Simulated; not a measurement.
TiNb:

```
CELL_PARAMETERS angstrom
1.64100 -2.31805 0.00000
1.64100 2.31805 0.00000
0.00000 0.00000 4.64595
ATOMIC_POSITIONS crystal
Nb 0.00000 0.00000 0.00000
Ti 0.50000 0.50000 0.50000
```

The cell comes from a database or a generator and needn't be the stable form of this composition.

- Program: an electronic-structure code
- Task: single point
- Functional: PBEsol
- Potentials or basis: built-in PAW
- Cutoff: 420 eV (not typed: the program's choice for these potentials)
- k mesh: 10 × 10 × 6
- Occupations: fermi-dirac, width 0.05 eV
- Spin: no spin polarisation

On this cell: pressure -5.8 GPa; largest force under 0.003 eV/Å; band gap on the k mesh none (metal or under the smearing width).

The same run follows on a disturbed copy (atoms moved at random, drawn with an rms of 0.05 Å):

```
Nb Ti
1.0
     1.64100   -2.31805    0.00000
     1.64100    2.31805    0.00000
     0.00000    0.00000    4.64595
Nb Ti
1 1
Direct
  0.01147 0.99875 0.99635
  0.51640 0.50483 0.49720
```

Question: What changes?

Answer: The energy (extrapolated to zero smearing) moves by +0.3 meV/atom; pressure -5.8 GPa; largest force 0.058 eV/Å; band gap on the k mesh none (metal or under the smearing width).

Forces on the atoms (eV/Å):
```
Nb   0.057  0.001  0.009
Ti  -0.057 -0.001 -0.009
```

Stress tensor (GPa, compression positive):
```
-6.40  0.00  0.00
 0.00 -5.66  0.00
 0.00  0.00 -5.45
```

Caveats: the PAW data sets come from PBE, with cores solved anew for the run's functional, which leaves a small shift of forces and pressure.

Run times: of two timed runs behind this (PBEsol single point; inputs of 2 atoms), the shorter took 4.4 s of wall time and the longer 16 s, on one thread of Intel Xeon at 2.3 GHz. Launch command: `dft run input.yaml --threads 1 --pin off --max-ram 3584MiB --backend cpu --events-out ev --progress --plain --runs-dir out`. The hosts were shared, and the program was a development build.
